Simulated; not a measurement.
K on a Li site in LiH

Theory: DFT PBE, scalar-relativistic, plane waves, PAW. (420 eV cutoff, 2×2×2 k-mesh, shifted by half a step, Gaussian smearing of 0.01 eV, collinear spin in charge +1, -1 alone)

Host crystal, relaxed:

```
CELL_PARAMETERS angstrom
0.00000 2.00355 2.00355
2.00355 0.00000 2.00355
2.00355 2.00355 0.00000
ATOMIC_POSITIONS crystal
Li 0.00000 0.00000 0.00000
H 0.50000 0.50000 0.50000
```

Supercell of 32 atoms, rows in host cell vectors: -3 1 1; 1 -3 1; 1 1 1. Atoms relax at the host's cell, keeping the symmetry that the supercell leaves at the site. The cell is small, so energies carry finite-size errors of tenths of an eV. The host's Kohn–Sham gap is 2.98 eV. Atoms are taken from and returned to the elements' standard states. Charged cells are corrected for image charges with the computed static dielectric tensor (mean 14.9) and aligned with the host's potential at far atoms (alignment terms reach 0.81 eV; the program doubts the alignment in some charges, where it is up to 0.81 eV). No band-filling term is added, and the Fermi level counts from the host's valence band top.

Starting moments were lost in some runs.

Defect: K on a Li site set at (0.000, 0.000, 0.000) of the host cell. Before relaxation its nearest neighbours are 6 H at 2.00 Å.

```tsv
charge	E_f at the valence band top (eV)	over the neutral state (eV)	moment (μB)	largest move (Å)	atoms near the site
+1	2.76	0.01	0.50	0.27	6 H at 2.27 Å
0	2.75	0.00	0.00	0.26	6 H at 2.27 Å
-1	6.44	3.69	1.00	0.26	6 H at 2.27 Å
```

Among the charges computed the stable one is 0 at the valence band top and stays so across the gap. In charge +1, -1 the extra carrier would gain by moving to a band edge of the host, so it isn't bound in the gap. In charge +1, -1 the cell has partly filled bands: a level of the defect may be part filled, the carrier may sit in the host's bands, or levels may cross between the k points, so transitions that involve it are doubtful. Without the alignment that the program doubts, the level (+1/0) would lie at 0.60 eV, inside the gap, so these runs don't decide whether the defect changes charge there. Fractional moments come from partly filled bands of the small cell.

Time and hardware: 7 of the runs behind this took 1.2 to 6 s of wall time each (median 4.4 s), on 1 to 4 threads of Intel Xeon Platinum 8488C (Sapphire Rapids), where recorded. Of these: PBE single point, 1.2 s on 4 threads; PBE relaxation (3 runs), 5.1 to 6 s each on 4 threads. Launch command of the longest: `dft run input.yaml --threads 4 --pin off --max-ram 6144MiB --backend cpu --events-out ev --progress --plain --runs-dir out`. Each time covers all that its run computed. Some machines were shared with other jobs. The program was a development build.
